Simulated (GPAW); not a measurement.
Crystal: Te.

```
Te
1.0
     2.30590    1.33131    1.69095
    -2.30590    1.33131    1.69095
     0.00000   -2.66263    1.69095
Te
1
Cartesian
  0.0000 0.0000 2.5364
```

This isn't the form of Te at room conditions, which is trigonal, of chains.

- Program: GPAW 26.7.0
- Task: relaxation of cell and atoms
- Functional: PBE
- Potentials or basis: GPAW PAW data sets (gpaw-data 1.2.1)
- Cutoff: 600 eV
- Basis: pw
- k mesh: 9 × 9 × 9
- Occupations: fermi-dirac, width 0.05 eV
- Spin: no spin polarisation

At the start: pressure 2.2 GPa; volume 31.15 Å³/atom.

Question: How do energy, volume and symmetry change on relaxing?

Answer: Over 8 steps the energy falls by 11.7 meV/atom and the volume is 32.63 Å³/atom (+4.8 %); space group R-3m (No. 166, to 0.05 Å).

The path:
```tsv
step	energy change (eV)	largest force (eV/Å)	pressure (GPa)	volume (Å³)
1	0.0000	0.0000	2.17	31.15
2	-0.0059	0.0000	1.13	31.71
3	-0.0085	0.0000	0.04	32.38
4	-0.0087	0.0000	-0.05	32.45
5	-0.0102	0.0000	-0.48	32.83
6	-0.0110	0.0000	-0.57	32.95
7	-0.0116	0.0000	-0.31	32.81
8	-0.0117	0.0000	-0.02	32.63
```

Final structure:
```cif
data_structure
_symmetry_space_group_name_H-M 'P 1'
_symmetry_Int_Tables_number 1
_cell_length_a 3.1966
_cell_length_b 3.1966
_cell_length_c 3.1966
_cell_angle_alpha 91.547
_cell_angle_beta 91.547
_cell_angle_gamma 91.547
_cell_volume 32.63
loop_
_atom_site_label
_atom_site_type_symbol
_atom_site_fract_x
_atom_site_fract_y
_atom_site_fract_z
_atom_site_occupancy
Te1 Te 0.50000 0.50000 0.50000 1
```

Caveat: the real-space grid changes only in steps as the cell moves.

The PBE cell relaxation behind this took 2.3 min of wall time on one thread of Arm Neoverse N1. The host was shared with other jobs, which can slow a run.
